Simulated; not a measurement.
# HfH2: stress in a strained cell

Aim: deform HfH2 (equal xy, yz and zx engineering shear strains of -1 %) and compute stress, forces and field gradients with LAPW, PAW and all-electron datasets made for the crystal.

Program: an electronic-structure code. Level of theory: DFT LDA, scalar-relativistic. These are calculated values, not measurements.

### 1 The starting structure

Symmetry: I4/mmm, No. 139, tetragonal system. Conventional cell: a = 3.478 Å, b = 3.478 Å, c = 4.361 Å, α = 90.00°, β = 90.00°, γ = 90.00°. Around Hf (site symmetry 4/mmm) lie 8 H at 2.05 Å. Around H (site symmetry -4m2) lie 4 Hf at 2.05 Å.

Coordinates:

```xyz
3
Lattice="-1.7390 1.7390 2.1805 1.7390 -1.7390 2.1805 1.7390 1.7390 -2.1805" Properties=species:S:1:pos:R:3 pbc="T T T"
Hf    0.0000    0.0000    0.0000
H     0.0000    1.7390    1.0903
H     1.7390    0.0000    1.0903
```

Atoms are numbered in the order of the input: Hf1, H2, H3.

### 2 After the deformation

Space group I4/mmm before, C2/m after.

### 3 LAPW, all electrons

input.yaml

```yaml
crystal:
  lattice:
    - [-1.7585975, 1.7367925, 2.1805]
    - [1.7367925, -1.7585975, 2.1805]
    - [1.7412075, 1.7412075, -2.19789]
  atoms:
    - { symbol: Hf, position: [0.0, 0.0, 0.0] }
    - { symbol: H, position: [0.75, 0.25, 0.5] }
    - { symbol: H, position: [0.25, 0.75, 0.5] }
kpoints:
  mp_grid: { grid: [12, 12, 12] }
  band_path:
    path:
      - [0.0, 0.0, 0.0]
      - [0.0, 0.0, -0.5]
      - [0.3161697811, -0.3161697811, -0.5]
      - [-0.3161697811, -0.6838302189, 0.5]
      - [-0.5, -0.5, 0.5]
      - [0.0, 0.0, 0.0]
      - [0.5, -0.5, 0.0]
      - [0.0, -0.5, 0.0]
      - [0.0, 0.0, 0.0]
    npoints: 5
scf:
  occupations: { method: fermi_dirac, width: 0.03 }
hamiltonian:
  xc: lda
  pseudopotentials: { kind: all_electron, lapw: { basis_error: 0.0005 } }
output:
  forces: true
  stress: true
  eigenvalues: true
```

Launch:

```console
dft run input.yaml --threads 1 --pin off --max-ram 4096MiB --backend cpu --events-out ev --progress --plain --runs-dir out
```

The log of the run (excerpt; [...] marks lines left out):

```text
LAPW: plane waves up to 9.146 Å⁻¹, error target 5.0e-4 eV per atom; small_component_spin mean_spin; H in spheres of 0.662 Å, 1 of its electrons in bands, Dirac shells []; Hf in spheres of 1.381 Å, 42 of its electrons in bands, Dirac shells []
[...]
Pseudopotentials: kind: all_electron
Pseudopotential: Hf, LAPW, valence charge 42, Koelling and Harmon's equation, gaussian nucleus
Pseudopotential: H, LAPW, valence charge 1, Koelling and Harmon's equation, gaussian nucleus
Functional definition: SPW92
[...]
Crystal: 3 atoms, lattice volume = 26.374 Å³
Basis set: ecut = 318.723898909121 eV, 335 PW (Γ), exchange–correlation at level 2
Bands: 27, of which v1, the nominal top of the filled ones, is band 22 counted from 1 (21 counted from 0)
Symmetry: 4 space group operations
Space group: C2/m (ITA 12), of the structure as read, at distance tolerance 3.0e-5 Å
k-points: 476 of 1728
[...]
SCF iter   1: F=—  HF=-410039.566653 eV  |F-HF|=—  |Δ(HF+E_count)|=         —  Δρ=6.70e-2  dr2=1.10e0  ethr=2.50e-3  ⟨swp⟩=2.0  Hψ=80449  notcnv=0
[...]
the basis was enlarged: its passes take 354.1 KiB over the memory plan, 1 of 1 planned eigensolver slots
[...]
SCF iter   9: F=-410038.897226 eV  HF=-410038.897226 eV  |F-HF|=3.32e-9  |Δ(HF+E_count)|=   3.19e-7  Δρ=1.04e-5  dr2=2.59e-8  ethr=2.99e-9  ⟨swp⟩=2.0  Hψ=37646  notcnv=0
[...]
NSCF: frozen V_eff on 41 k-points
SCF converged after 9 iterations
Free energy (F): -410038.897226 eV
[...]
E sigma→0 (E₀):  -410038.896350 eV
Entropy (-TS):   -0.001752 eV (-0.584 meV/atom)
Fermi energy:    18.199049 eV
[...]
--- Forces (eV/Å), atoms counted from 1 ---
  atom   1  Hf    -0.00000000     0.00000000    -0.00000000
  atom   2  H     -0.04116038     0.04116038    -0.00000000
  atom   3  H      0.04116038    -0.04116038     0.00000000
[...]
--- Stress (GPa, compression-positive) ---
       -8.005807       0.118288       0.552474
        0.118288      -8.005807       0.552474
        0.552474       0.552474      -8.967779
  P = ⅓ Tr σ = -8.3265 GPa (-83.265 kbar)
--- Band table (eV; the first three rows and the last of 476) ---
[...]
```

Wall time 1.9 min (1 thread of Arm Neoverse V2, shared host); peak memory 1.3 GiB.

In short: pressure -8.33 GPa; no gap; largest force 0.058 eV/Å.

### 4 Frozen-core PAW

input.yaml

```yaml
crystal:
  lattice:
    - [-1.7585975, 1.7367925, 2.1805]
    - [1.7367925, -1.7585975, 2.1805]
    - [1.7412075, 1.7412075, -2.19789]
  atoms:
    - { symbol: Hf, position: [0.0, 0.0, 0.0] }
    - { symbol: H, position: [0.75, 0.25, 0.5] }
    - { symbol: H, position: [0.25, 0.75, 0.5] }
kpoints:
  mp_grid: { grid: [12, 12, 12] }
scf:
  occupations: { method: fermi_dirac, width: 0.03 }
hamiltonian:
  xc: lda
  pseudopotentials: { kind: paw }
output:
  forces: true
  stress: true
  eigenvalues: true
  efg: { contact_densities: true }
```

Launch:

```console
dft run input.yaml --threads 1 --pin off --max-ram 4096MiB --backend cpu --events-out ev --progress --plain --runs-dir out
```

The log of the run (excerpt; [...] marks lines left out):

```text
Hf: output.efg is read without spin–orbit coupling, which moves field gradients at and beside such atoms by some per cent and up to a factor of two; PAW files take it under magnetization.noncollinear and magnetization.spin_orbit
[...]
Pseudopotentials: kind: paw
Pseudopotential: Hf, paw, valence charge 26, recommended cutoff 420 eV (normal)
Pseudopotential: H, paw, valence charge 1, recommended cutoff 420 eV (normal)
[... 1 set-up line as earlier in the session ...]
[...]
Crystal: 3 atoms, lattice volume = 26.374 Å³
Basis set: ecut = 420 eV, 523 PW (Γ)
Bands: 18, of which v1, the nominal top of the filled ones, is band 14 counted from 1 (13 counted from 0)
[... 2 set-up lines as earlier in the session ...]
k-points: 476 of 1728
[...]
--- Stress (GPa, compression-positive) ---
       -8.033168       0.118079       0.551748
        0.118079      -8.033168       0.551748
        0.551748       0.551748      -8.990012
  P = ⅓ Tr σ = -8.3521 GPa (-83.521 kbar)
--- PAW observables at the nuclei: V_zz in 10²¹ V/m², potentials from the cell's mean, atoms counted from 1 ---
  atom   1  Hf V_zz =    -4.044416   η = 0.0201   by run symmetry: allowed
            electrostatic potential = -14181.439756 V   contact ρ = 7500112.450066 e/Å³
  atom   2  H  V_zz =    -0.035992   η = 0.7257   by run symmetry: allowed
            electrostatic potential = -50.736961 V   contact ρ = 2.813581 e/Å³
  atom   3  H  V_zz =    -0.035992   η = 0.7257   by run symmetry: allowed
            electrostatic potential = -50.736961 V   contact ρ = 2.813581 e/Å³
--- Band table (eV; the first three rows and the last of 476) ---
  k-point 0: bands = ["-44.4809", "-12.9741", "-12.9619", "-12.9084", "5.4087", "5.5138", "5.5155", "5.5219", "5.5440", "5.5456", "5.5748", "6.7655", "16.9440", "17.4045", "17.4753", "18.2302", "19.7530", "21.0848"]
[...]
```

It took 13 s on 1 thread of Arm Neoverse V2, shared host; peak memory 0.5 GiB.

Result: pressure -8.35 GPa; no gap; largest force 0.058 eV/Å; Vzz Hf1 -4.04 (η = 0.02), H2 -0.04 (η = 0.73) (10²¹ V/m²).

### 5 Datasets made for this crystal

Edit input.yaml of step 4 so:

```diff
@@ -15,3 +15,3 @@
   xc: lda
-  pseudopotentials: { kind: paw }
+  pseudopotentials: { kind: all_electron, datasets: crystal }
 output:
```

Launch:

```console
dft run input.yaml --threads 1 --pin off --max-ram 4096MiB --backend cpu --events-out ev --progress --plain --runs-dir out
```

The log of the run (excerpt; [...] marks lines left out):

```text
[...]
band count auto-derived: 20 (N_el = 28.0; filled up to band 14; 18 by the electrons, moments and atoms)
Hf: output.efg is read without spin–orbit coupling, which moves field gradients at and beside such atoms by some per cent and up to a factor of two; PAW files take it under magnetization.noncollinear and magnetization.spin_orbit
[...]
[... 1 set-up line as earlier in the session ...]
Pseudopotential: Hf, paw, valence charge 26, recommended cutoff 420 eV (normal), Koelling and Harmon's equation, gaussian nucleus
Pseudopotential: H, paw, valence charge 1, recommended cutoff 420 eV (normal), Koelling and Harmon's equation, gaussian nucleus
[... 1 set-up line as earlier in the session ...]
[...]
Crystal: 3 atoms, lattice volume = 26.374 Å³
Basis set: ecut = 420 eV, 523 PW (Γ)
Bands: 20, of which v1, the nominal top of the filled ones, is band 14 counted from 1 (13 counted from 0)
[... 1 set-up line as earlier in the session ...]
[...]
--- Stress (GPa, compression-positive) ---
       -8.006664       0.118350       0.552461
        0.118350      -8.006664       0.552461
        0.552461       0.552461      -8.968077
  P = ⅓ Tr σ = -8.3271 GPa (-83.271 kbar)
--- PAW observables at the nuclei: V_zz in 10²¹ V/m², potentials from the cell's mean, atoms counted from 1 ---
  atom   1  Hf V_zz =    -4.234225   η = 0.0000   by run symmetry: allowed
            electrostatic potential = -14175.527860 V   contact ρ = 7496460.450408 e/Å³
  atom   2  H  V_zz =    -0.033629   η = 0.7675   by run symmetry: allowed
            electrostatic potential = -50.748879 V   contact ρ = 2.818947 e/Å³
  atom   3  H  V_zz =    -0.033629   η = 0.7675   by run symmetry: allowed
            electrostatic potential = -50.748879 V   contact ρ = 2.818947 e/Å³
--- Band table (eV; the first three rows and the last of 476) ---
  k-point 0: bands = ["-44.2125", "-12.7064", "-12.6943", "-12.6411", "5.6785", "5.7828", "5.7845", "5.7916", "5.8139", "5.8155", "5.8438", "7.0308", "17.2136", "17.6688", "17.7396", "18.4947", "20.0176", "21.3491"]
[...]
```

It took 84 s on 1 thread of Arm Neoverse V2, shared host; peak memory 1.4 GiB.

This run gives: pressure -8.33 GPa; no gap; largest force 0.058 eV/Å; Vzz Hf1 -4.23 (η = 0.00), H2 -0.03 (η = 0.77) (10²¹ V/m²).

### 6 Stress and forces compared

Stress (GPa, compression positive):

```
          method     xx     yy     zz    yz    xz    xy
            LAPW  -8.01  -8.01  -8.97  0.55  0.55  0.12
             PAW  -8.03  -8.03  -8.99  0.55  0.55  0.12
crystal datasets  -8.01  -8.01  -8.97  0.55  0.55  0.12
```

Forces (eV/Å):

```
atom  LAPW x  LAPW y  LAPW z   PAW x   PAW y  PAW z  crystal datasets x  crystal datasets y  crystal datasets z
 Hf1   0.000   0.000   0.000   0.000   0.000  0.000               0.000               0.000               0.000
  H2  -0.041   0.041   0.000  -0.041   0.041  0.000              -0.041               0.041               0.000
  H3   0.041  -0.041   0.000   0.041  -0.041  0.000               0.041              -0.041               0.000
```

| method | pressure (GPa) | largest force (eV/Å) | Vzz Hf1 (10²¹ V/m²) | Vzz H2 (10²¹ V/m²) | SCF cycles, by the record's count |
| --- | --- | --- | --- | --- | --- |
| LAPW | -8.33 | 0.058 | – | – | 9 |
| PAW | -8.35 | 0.058 | -4.04 | -0.04 | 7 |
| crystal datasets | -8.33 | 0.058 | -4.23 | -0.03 | 10 |

### 7 Results

| quantity | value |
| --- | --- |
| pressure | LAPW -8.33, PAW -8.35, crystal datasets -8.33 GPa |
| largest shear or deviatoric stress (LAPW) | 0.64 GPa |

What this shows: The largest part of the stress beyond the pressure is 0.64 GPa in size, in the zz component; the atoms are carried along and not relaxed. No run of the undeformed cell stands beside it, so pressure and stress hold what the given cell had before the change, as far as its symmetry allows. PAW: stress within 0.03 GPa of LAPW, forces within 1 meV/Å. Crystal datasets: stress within 0.01 GPa of LAPW, forces within 1 meV/Å. Spin-orbit coupling is left out, though the cell holds Hf; in elements this heavy it can shift bands and gaps by tenths of an eV.
